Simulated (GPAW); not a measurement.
# TiMo (Cmmm) in GPAW: a series of runs

Aim: see how the results for TiMo move with the level of theory and the settings. Levels: PBEsol, LDA. Tasks: band structure, equation of state.

Everything below comes from runs of GPAW 26.7.0. Logs are shortened: lines on timing, memory, paths and dates and some standing lists are left out, and cuts for length are marked. The log counts tension as positive stress, the text compression.

## 1. The crystal as given

The structure is orthorhombic, space group Cmmm (No. 65). Conventional cell: a = 3.187 Å, b = 4.721 Å, c = 4.251 Å, α = 90.00°, β = 90.00°, γ = 90.00°. Mo (site symmetry mmm) is surrounded by 4 Ti at 2.66 Å and 4 Mo at 2.85 Å. Around Ti (site symmetry mmm) lie 4 Mo at 2.66 Å and 4 Ti at 2.85 Å.

The cell comes from a database or a generator and needn't be the stable form of this composition.

## 2. Band structure, PBEsol

Contents of run.py:

```python
from ase import Atoms
from ase.dft.bandgap import bandgap
from ase.io import write
from ase.units import GPa
from gpaw import GPAW, PW, setup_paths

setup_paths.insert(0, '.')

atoms = Atoms(['Mo', 'Ti'],
              cell=[[1.593572, -2.3604228448, 0.0],
                    [1.593572, 2.3604228448, 0.0],
                    [0.0, 0.0, 4.2507215034]],
              scaled_positions=[[0.0, 0.0, 0.0],
                                [0.5, 0.5, 0.5]],
              pbc=True)

calc = GPAW(mode=PW(600),
            xc='PBEsol',
            kpts={'size': (10, 10, 6), 'gamma': True},
            occupations={'name': 'fermi-dirac', 'width': 0.05},
            nbands=26,
            convergence={'density': 1e-05, 'energy': 1e-05},
            maxiter=150,
            txt='gpaw.txt')
atoms.calc = calc
energy = atoms.get_potential_energy()
forces = atoms.get_forces()
stress = atoms.get_stress()
calc.write('gs.gpw')
write('result.traj', atoms)
print(f'Energy: {energy:.6f} eV')
print('Forces (eV/A):')
print(forces.round(4))
print('Stress (GPa):', (stress / GPa).round(3))
print('Fermi level:', round(calc.get_fermi_level(), 4), 'eV')
print(f'Gap: {bandgap(calc)[0]:.4f} eV, direct: {bandgap(calc, direct=True)[0]:.4f} eV')

path = atoms.cell.bandpath('GXSRAZGYX1A1TY,ZT', npoints=80, eps=1e-4)
bs_calc = calc.fixed_density(kpts=path, symmetry='off', nbands=38,
                             convergence={'bands': 'CBM+6.0', 'eigenstates': 1e-6}, txt='bands.txt')
bs = bs_calc.band_structure()
bs.write('bs.json')
print(f'Gap on the path: {bandgap(bs_calc)[0]:.4f} eV')
```

Potentials or basis: PAW data sets generated in the run's folder for this functional, pw.

Started as:

```sh
> gpaw-setup -f PBEsol Mo Ti
> OMP_NUM_THREADS=1 python run.py
```

gpaw.txt:

```text
__  _  _
 | _ |_)|_||  |
 |__||  | ||/\| - 26.7.0

Input parameters:
  mode=PW(ecut=600.0),
  convergence={'density': 1e-05, 'energy': 1e-05},
  kpts=MonkhorstPack(size=(10, 10, 6), gamma=True),
  maxiter=150,
  nbands=26,
  occupations=Occupations(name='fermi-dirac', width=0.05),
  xc=XC(name='PBEsol')

Diagonalizing LCAO Hamiltonian
Converting LCAO to pw mode

           Ti

       Mo

Atoms  # Å, Bohr magnetons
|   | symbol |        x |        y |        z |    initial magnetic moments |
|---|--------|----------|----------|----------|-----------------------------|
| 0 |     Mo | 0.000000 | 0.000000 | 0.000000 | ( 0.0000,  0.0000,  0.0000) |
| 1 |     Ti | 1.593572 | 0.000000 | 2.125361 | ( 0.0000,  0.0000,  0.0000) |

Unit cell  # Å
| periodic |        x |         y |        z |  lengths |     angles |
|----------|----------|-----------|----------|----------|------------|
|      yes | 1.593572 | -2.360423 | 0.000000 | 2.847994 |  90.000000 |
|      yes | 1.593572 |  2.360423 | 0.000000 | 2.847994 |  90.000000 |
|      yes | 0.000000 |  0.000000 | 4.250722 | 4.250722 | 111.951743 |

Number of symmetries: 8
Symmetry operations  # r_c * U_cc + t_c -> r_c
|   | kind |            matrix            |
|---|------|------------------------------|
| 0 |  E   |  1, 0, 0,  0, 1, 0,  0, 0, 1 |
| 1 |  σ   |  1, 0, 0,  0, 1, 0,  0, 0,-1 |
| 2 |  σ   |  0, 1, 0,  1, 0, 0,  0, 0, 1 |
| 3 |  C2  |  0, 1, 0,  1, 0, 0,  0, 0,-1 |
| 4 |  σ   |  0,-1, 0, -1, 0, 0,  0, 0, 1 |
| 5 |  C2  |  0,-1, 0, -1, 0, 0,  0, 0,-1 |
| 6 |  C2  | -1, 0, 0,  0,-1, 0,  0, 0, 1 |
| 7 |  i   | -1, 0, 0,  0,-1, 0,  0, 0,-1 |

BZ-sampling:
  Number of BZ points: 600
  Number of IBZ points: 124

  Monkhorst-Pack size: [10, 10, 6]
  Monkhorst-Pack shift: [0.05, 0.05, 0.08333333333333333]

K-points  # in reciprocal-cell coordinates
|     |                                coordinates |     weight |
|-----|--------------------------------------------|------------|
|   0 | (  0.00000000,   0.00000000,   0.00000000) | 0.00166667 |
|   1 | (  0.00000000,   0.00000000,   0.16666667) | 0.00333333 |
|   2 | (  0.00000000,   0.00000000,   0.33333333) | 0.00333333 |
|   3 | (  0.00000000,   0.00000000,   0.50000000) | 0.00166667 |
|   4 | (  0.10000000,  -0.10000000,   0.00000000) | 0.00333333 |
|   5 | (  0.10000000,  -0.10000000,   0.16666667) | 0.00666667 |
|   6 | (  0.10000000,  -0.10000000,   0.33333333) | 0.00666667 |
|   7 | (  0.10000000,  -0.10000000,   0.50000000) | 0.00333333 |
|   8 | (  0.10000000,   0.00000000,   0.00000000) | 0.00666667 |
|   9 | (  0.10000000,   0.00000000,   0.16666667) | 0.01333333 |
| ... |                                            |            |
| 123 | (  0.50000000,   0.50000000,   0.50000000) | 0.00166667 |

Plane wave coefficients: 1084
Cutoff: 600.0 eV

Spin-components: 1 (collinear spins)
Bands:           26
Projectors:      12
Spin-degeneracy: 2
Datatype:        complex128

Parallelization:
  kpt:    1
  domain: 1
  band:   1

Density:
  Valence electrons: 26.0
  Components: 1
  Grid points: [18 18 25]
  Charge: 0.0  # |e|

Potential:
  Grid points: [18 18 25]

species:
  Mo:
    name:    Molybdenum
    Z:       42.0
    valence: 14
    core:    28
    charge:  0.0  # [|e|]
    compensation charges:
      type: gauss
      rc: 0.38  # [Å]
      lmax: 2
    cutoffs:
      filter: 2.16  # [Å]
      core: 1.42  # [Å]
    projectors
    | kind |    occ | energy [eV] | rcut [Å] |
    |------|--------|-------------|----------|
    |   4s |  2.000 |     -64.262 |    1.238 |
    |   5s |  1.000 |      -4.116 |    1.238 |
    |   4p |  6.000 |     -38.461 |    1.296 |
    |   5p |  0.000 |      -1.012 |    1.296 |
    |   4d |  5.000 |      -3.770 |    1.296 |
    |    d |        |      23.442 |    1.296 |

    Using partial waves for Mo as LCAO basis

  Ti:
    name:    Titanium
    Z:       22.0
    valence: 12
    core:    10
    charge:  0.0  # [|e|]
    compensation charges:
      type: gauss
      rc: 0.38  # [Å]
      lmax: 2
    cutoffs:
      filter: 2.23  # [Å]
      core: 1.02  # [Å]
    projectors
    | kind |    occ | energy [eV] | rcut [Å] |
    |------|--------|-------------|----------|
    |   3s |  2.000 |     -62.441 |    1.270 |
    |   4s |  2.000 |      -4.477 |    1.270 |
    |   3p |  6.000 |     -38.776 |    1.058 |
    |   4p |  0.000 |      -1.449 |    1.058 |
    |   3d |  2.000 |      -4.275 |    1.058 |
    |    d |        |      22.937 |    1.058 |

    Using partial waves for Ti as LCAO basis

Reference energy: -133272.458882  # eV

eigensolver:
  PPCG
  Converge bands: occupied
  niter=2

density mixing:
  MSR1-Mixer
  Pratt-step length: 0.05
  Maximum mixing coefficient: 0.75
  Old densities: 10
  SVD Regularization: 0.005
  Good broyden scale: 1.0
  Trust region scale: 1.0
  Backstep threshold: 4.0
  History deletion threshold: 6.0
  Fourier metric: weight=20.0, sigma=0.015

occupation numbers:
  Fermi-Dirac:
    width: 0.0500  # eV

poisson solver:
  ecut: 4800.0  # eV

xc functional:
  name: PBEsol with 2 nearest neighbor stencil

convergence criteria:
- Maximum integral of absolute [dens]ity change: 1e-05 electrons / valence electron
- Maximum [total energy] change in last 3 cyles: 1e-05 eV / valence electron
- Maximum integral of absolute [eigenst]ate change: 4e-08 eV^2 / valence electron
maximum number of iterations: 150

SCF iterations
|iter     | |      energy | eigst |  dens |
|---------|-|-------------|-------|-------|
|iter:   1| |  -21.264765 | +0.28 |       |
|iter:   2| |  -20.483884 | -1.79 | -0.98 |
|iter:   3| |  -19.703216 | -1.82 | -1.11 |
|iter:   4| |  -19.415067 | -1.72 | -1.35 |
|iter:   5| |  -19.415234 | -3.76 | -1.93 |
|iter:   6| |  -19.417765 | -3.64 | -2.15 |
|iter:   7| |  -19.417757 | -5.16 | -3.01 |
|iter:   8| |  -19.417778c| -6.30 | -3.57 |
|iter:   9| |  -19.417779c| -7.45c| -4.14 |
|iter:  10| |  -19.417779c| -8.39c| -4.70 |
|iter:  11| |  -19.417779c| -9.05c| -5.50c|

Converged in 11 steps
Energy contributions relative to reference atoms: (reference = -133272.458882)

Energy contributions:
  Kinetic:         -10.472692
  Coulomb:           5.425424
  Zero:             -0.240777
  External:          0.000000
  Xc:              -14.120629
  Entropy:          -0.018211
  Spinorbit:         0.000000
  ----------------------------
  Free energy:     -19.426885
  Extrapolated:    -19.417779

dipole moment: (-11.922395, 0.000000, -15.901001)  # |e|*Ang

Fermi level: 10.707
Eigenvalues  # (at kpt = [0.000, 0.000, 0.000])
| band index |      eig [eV] | occ [0-2] |
|------------|---------------|-----------|
|          0 |       -49.564 |     2.000 |
|        ... |               |           |
|          4 |       -23.266 |     2.000 |
|          5 |       -21.555 |     2.000 |
|          6 |       -21.552 |     2.000 |
|          7 |       -21.502 |     2.000 |
|          8 |         4.426 |     2.000 |
|          9 |         6.957 |     2.000 |
[... 8 lines left out ...]
|         18 |        13.715 |     0.000 |
|         19 |        16.160 |     0.000 |
|        ... |               |           |
|         25 |        32.721 |     0.000 |

No gap
No difference between direct/indirect transitions

Forces  # eV/Ang
|       x |       y |       z |
|---------|---------|---------|
| 0.00000 | 0.00000 | 0.00000 |  # Mo   0
| 0.00000 | 0.00000 | 0.00000 |  # Ti   1

Stress tensor  # eV/Ang^3
|        x |        y |        z |
|----------|----------|----------|
| 0.042310 | 0.000000 | 0.000000 |
| 0.000000 | 0.049524 | 0.000000 |
| 0.000000 | 0.000000 | 0.034858 |

# Writing to gs.gpw (mode='')
```

Wall time 90 s (1 thread of Arm Neoverse V2, shared host); peak memory 0.32 GiB.

Results:

- Free energy: -19.4269 eV
- Pressure: -6.8 GPa
- Band gap along the path: none (metal or under the smearing width)

Stress tensor (GPa, compression positive):
```
-6.78  0.00  0.00
 0.00 -7.93  0.00
 0.00  0.00 -5.58
```

Levels at the corners of the path, in eV from the Fermi level:
| point | band 11 | band 12 | band 13 | band 14 | band 15 | band 16 |
| --- | --- | --- | --- | --- | --- | --- |
| Γ | -1.69 | -0.44 | 0.01 | 1.08 | 2.31 | 2.37 |
| X | -2.37 | -1.73 | -0.55 | 2.03 | 2.82 | 3.35 |
| S | -1.79 | -1.32 | -0.26 | 0.11 | 1.67 | 2.43 |
| R | -1.78 | -1.17 | 1.55 | 2.02 | 2.62 | 2.66 |
| A | -1.74 | -1.46 | -1.07 | -0.60 | 3.06 | 3.12 |
| Z | -1.23 | -0.35 | 0.36 | 0.87 | 1.22 | 1.55 |
| Γ | -1.69 | -0.44 | 0.01 | 1.08 | 2.31 | 2.37 |
| Y | -3.21 | -1.81 | 0.98 | 3.23 | 3.67 | 3.70 |
| X1 | -2.37 | -1.73 | -0.55 | 2.03 | 2.82 | 3.35 |
| A1 | -1.74 | -1.46 | -1.07 | -0.60 | 3.06 | 3.12 |
| T | -1.55 | -1.14 | 0.11 | 1.12 | 1.28 | 1.95 |
| Y | -3.21 | -1.81 | 0.98 | 3.23 | 3.67 | 3.70 |
| Z | -1.23 | -0.35 | 0.36 | 0.87 | 1.22 | 1.55 |
| T | -1.55 | -1.14 | 0.11 | 1.12 | 1.28 | 1.95 |

## 3. Band structure, PBEsol, spin-orbit coupling, no magnetisation

run.py: that of step 2 with these lines changed.

```diff
@@ -1 +1,2 @@
+import numpy as np
 from ase import Atoms
@@ -5,2 +6,3 @@
 from gpaw import GPAW, PW, setup_paths
+from gpaw.spinorbit import soc_eigenstates
 
@@ -43 +45,7 @@
 print(f'Gap on the path: {bandgap(bs_calc)[0]:.4f} eV')
+
+soc = soc_eigenstates(bs_calc, theta=0, phi=0)
+np.savetxt('soc_bands.dat', soc.eigenvalues(), fmt='%.4f')
+mesh = soc_eigenstates('gs.gpw', theta=0, phi=0)
+np.savetxt('soc_mesh.dat', mesh.eigenvalues(), fmt='%.4f')
+print('Fermi level with spin-orbit coupling:', round(mesh.fermi_level, 4), 'eV')
```

Potentials or basis: PAW data sets generated in the run's folder for this functional, pw.

Started as:

```sh
> gpaw-setup -f PBEsol Mo Ti
> OMP_NUM_THREADS=1 python run.py
```

Run time: 92 s. Hardware: 1 thread of Arm Neoverse V2, shared host; peak memory 0.4 GiB.

Results (log left out):

```
Free energy             : -19.4269 eV
Pressure                : -6.8 GPa
Band gap along the path : none (metal or under the smearing width)
```

Stress tensor (GPa, compression positive):
```
-6.78  0.00  0.00
 0.00 -7.93  0.00
 0.00  0.00 -5.58
```

Levels at the corners of the path, in eV from the Fermi level:
```
point  band 22  band 23  band 24  band 25  band 26  band 27  band 28  band 29  band 30  band 31
    Γ    -1.70    -0.44    -0.44     0.00     0.00     1.08     1.08     2.30     2.30     2.38
    X    -2.37    -1.73    -1.73    -0.55    -0.55     2.03     2.03     2.82     2.82     3.34
    S    -1.79    -1.32    -1.32    -0.26    -0.26     0.11     0.11     1.67     1.67     2.43
    R    -1.78    -1.17    -1.17     1.53     1.53     2.04     2.04     2.60     2.60     2.68
    A    -1.74    -1.47    -1.47    -1.07    -1.07    -0.60    -0.60     3.05     3.05     3.10
    Z    -1.24    -0.36    -0.36     0.36     0.36     0.87     0.87     1.21     1.21     1.55
    Γ    -1.70    -0.44    -0.44     0.00     0.00     1.08     1.08     2.30     2.30     2.38
    Y    -3.21    -1.82    -1.82     0.98     0.98     3.22     3.22     3.65     3.65     3.70
   X1    -2.37    -1.73    -1.73    -0.55    -0.55     2.03     2.03     2.82     2.82     3.34
   A1    -1.74    -1.47    -1.47    -1.07    -1.07    -0.60    -0.60     3.05     3.05     3.10
    T    -1.55    -1.14    -1.14     0.10     0.10     1.13     1.13     1.28     1.28     1.95
    Y    -3.21    -1.82    -1.82     0.98     0.98     3.22     3.22     3.65     3.65     3.70
    Z    -1.24    -0.36    -0.36     0.36     0.36     0.87     0.87     1.21     1.21     1.55
    T    -1.55    -1.14    -1.14     0.10     0.10     1.13     1.13     1.28     1.28     1.95
```

Caveat: spin-orbit coupling was added after a scalar SCF, so levels and gaps hold it while energy, forces, pressure and moments don't; this program's spin-orbit splittings come out too wide for heavy elements.

(Continued in part 2 of 2.)
